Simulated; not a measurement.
Level of theory: DFT r2SCAN, scalar-relativistic, plane waves, PAW. All cells share a 500 eV cutoff and Γ-centred k meshes spaced at most 0.3 Å⁻¹ (0.19 for metals, 2π included).

Temperature and zero-point effects are left out. Only the structures computed here compete, so a lower one can exist. The k mesh leaves about 4 meV/atom of noise in metals. No run is spin-polarised.

(1) Which is lower for TiGa₃, the BiF3 (D0_3) or the TiAl3 (D0_22) structure, and by how much?

## Answers

(1) The TiAl3 (D0_22) structure, by 550 meV/atom. It takes 15.4 Å³/atom against 16.7.

Cost: 5 of the runs behind this (r2SCAN cell relaxation) took 48 s to 7.7 min of wall time each (median 1.8 min), on 1 to 4 threads of various Arm Neoverse and Intel Xeon processors (where recorded). Some shared hosts; development build.
